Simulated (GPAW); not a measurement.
Runs of GPAW 26.7.0 on ZrB2. The structure is hexagonal, space group P6/mmm (No. 191). Conventional cell: a = 3.170 Å, b = 3.170 Å, c = 3.533 Å, α = 90.00°, β = 90.00°, γ = 120.00°. Around Zr (site symmetry 6/mmm) lie 12 B at 2.54 Å. Around B (site symmetry -6m2) lie 3 B at 1.83 Å. 

| task | level | potentials or basis | spin | U | cell | optimizer | fmax | max steps | band path | band points | gap on the mesh (eV) | pressure (GPa) | relaxed volume (Å³/atom) |
| --- | --- | --- | --- | --- | --- | --- | --- | --- | --- | --- | --- | --- | --- |
| relaxation of cell and atoms | revPBE | the program's PAW data sets (release 1.2.1) made for this functional, pw | off | - | relaxed | BFGS | 0.01 eV/Å | 100 | - | - | none | 0.0 | 10.37 |
| band structure | LDA | the program's PAW data sets (release 1.2.1) made for this functional, pw | SOC, no magnetisation | - | as given | - | - | - | GMKGALHA,LM,KH | 80 | - | -9.7 | - |
| relaxation of cell and atoms | r2SCAN+D3(BJ) | GPAW PAW data sets (gpaw-data 1.2.1), pw | off | - | relaxed | BFGS | 0.02 eV/Å | 40 | - | - | none | 0.0 | 10.15 |
| band structure | PBE+U | GPAW PAW data sets (gpaw-data 1.2.1), pw | off | Zr d U = 4 eV | as given | - | - | - | GMKGALHA,LM,KH | 60 | - | (a) | - |
| relaxation of cell and atoms | PBE+D3 | GPAW PAW data sets (gpaw-data 1.2.1), pw | off | - | relaxed to -1 GPa | BFGS | 0.02 eV/Å | 100 | - | - | none | -1.0 | - |

Alike in all rows: k mesh 7 × 7 × 5; cutoff (eV) 800; smearing fermi-dirac 0.05 eV.

Fill in the values left out.

(a) 8.7.

Caveats: the real-space grid changes only in steps as the cell moves (some runs); pairwise dispersion overbinds metals, which lowers pressure and volume (some runs); spin-orbit coupling was added after a scalar SCF, so levels and gaps hold it while energy, forces, pressure and moments don't (some runs); this program's spin-orbit splittings come out too wide for heavy elements (some runs); the PAW data sets were made with another functional, which shifts forces and pressure a little (some runs); U without spin polarisation on a metal has little footing (some runs); the U is typed as a test and isn't derived for this compound (some runs).

A k mesh can miss the band edges, and rows without SOC leave out spin-orbit coupling on Zr.

A gap of «none» marks a metal or a gap under the smearing width.

Wall-clock times with 3 atoms in the input: revPBE cell relaxation, 24 s; PBE+D3 cell relaxation, 30 s; PBE+U band structure, 35 s; LDA band structure, 42 s; r2SCAN+D3(BJ) cell relaxation, 2.5 min. They ran on one thread of AMD EPYC 9R14 (Zen 4) or Arm Neoverse V2. The times give a sense of scale, and aren't a controlled comparison. The hosts were shared, so the times are rough.
